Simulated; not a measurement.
Crystal: Cr.

```
Cr
1.0
     2.71400    0.00000    0.00000
    -1.35700    2.35039    0.00000
     0.00000    0.00000    4.41000
Cr
2
Direct
  0.66667 0.33333 0.75000
  0.33333 0.66667 0.25000
```

This isn't the form of Cr at room conditions, which is bcc.

Base run:

```yaml
Program: an electronic-structure code
Functional: PBEsol
Potentials_or_basis: built-in PAW
Cutoff: "420 eV (not typed: the program's choice for these potentials)"
k_mesh: 11 × 11 × 6
Occupations: fermi-dirac, width 0.05 eV
Spin: no spin polarisation
```

Its results: band gap on the k mesh none (metal or under the smearing width); pressure -34.1 GPa.

Q: The run is repeated on the same cell with these changes: spin from no spin polarisation to collinear spin, ferrimagnetic start. What comes out?

A: Band gap on the k mesh none (metal or under the smearing width); pressure -32.1 GPa; net moment 1.64 μB per cell; site moments Cr +0.75 μB.

Caveats: the pressure on the cell as given is tens of GPa; the PAW data sets come from PBE, with cores solved anew for the run's functional, which leaves a small shift of forces and pressure; the starting moments weren't kept (some runs).

Run times: of two timed runs behind this (PBEsol single point; inputs of 2 atoms), the shorter needed 1.1 s of wall time and the longer 17 s, on 2 threads of Intel Xeon Platinum 8259CL (Skylake/Cascade Lake). The hosts were shared, so the times are rough. The program was a development build.
